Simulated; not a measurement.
Gradients around a point defect in HfO2 with Ta replacing Hf

Defect: Ta replacing Hf, cell charge +1, 24 atoms; a supercell of HfO2 (fluorite type, Fm-3m) built from a COD entry, with the ions relaxed around the defect (PBE).

Space group Fm-3m (No. 225); a = 10.2300 Å.

| site | Wyckoff | site symmetry | x | y | z |
| --- | --- | --- | --- | --- | --- |
| Ta | 4a | m-3m | 0.0000 | 0.0000 | 0.0000 |
| Hf2 | 24d | m.mm | 0.2500 | 0.2500 | 0.0000 |
| Hf8 | 4b | m-3m | 0.5000 | 0.5000 | 0.5000 |
| O9 | 32f | .3m | 0.1211 | 0.1211 | 0.1211 |
| O12 | 32f | .3m | 0.6265 | 0.3735 | 0.3735 |

One atom of each set is listed; the run and its k-mesh use a cell of 24 atoms with edges of 7.23, 7.23, 7.23 Å.

Level of theory: DFT, PBE, plane waves and PAW, scalar-relativistic, 420 eV cutoff, Γ-centred 3×3×3 k-points, Fermi–Dirac smearing 0.01 eV, cell charge +1.

V_zz is the principal component of the electric field gradient with the largest magnitude, η = (V_xx − V_yy)/V_zz and C_Q = eQV_zz/h.

Moments used: Q(181Ta) = 3170 mb; Q(17O) = -25.58 mb; Q(177Hf) = 3365 mb.

Task: List the sites by distance from the defect with their parameters.

Result: The run is not spin-polarised.

```
site  atoms alike  distance (Å)  V_zz (10²¹ V/m²)     η  C_Q (MHz)
  Ta            1          0.00              0.00     –          0
  O9            8          2.15              1.81  0.00      -1.12
 Hf2            6          3.62             -4.78  0.32       -389
 O12            8          4.24              0.71  0.00     -0.439
 Hf8            1          5.12              0.00     –          0
```

In the pure host every site is cubic and has no gradient, so all of these come from the defect and its images.

The impurity has 8 O at 2.15 Å.

The defect repeats with the cell of 24 atoms, so it feels its images. Hf2, O12 and Hf8 lie about as near to a second image as to the first, so V_zz and η there (zeros too) aren't those beside a lone defect. The relaxation keeps the site symmetry m-3m of the start, so the impurity can't leave its site; a start off the site could end lower. This high-symmetry form of HfO2 is unstable when cold, to shifts of the oxygen columns, towards the tetragonal form. The symmetry of the cell holds that distortion back, wholly or in part, and it would change the field gradients, the more the larger the distortion. A uniform background compensates the cell's charge. Without spin–orbit coupling the gradients at and beside Hf and Ta can be off by some per cent, at some sites by more.

Time and hardware: the run behind this (24 atoms in its input) took 40 s of wall time on one thread of Intel Xeon 6975P-C (Granite Rapids), with a peak memory of 0.8 GiB. Command: `dft run input.yaml --threads 1 --pin off --max-ram 3072MiB --backend cpu --events-out ev --progress --plain --runs-dir out`. The machine was shared, so the time is rough. The program was a development build.
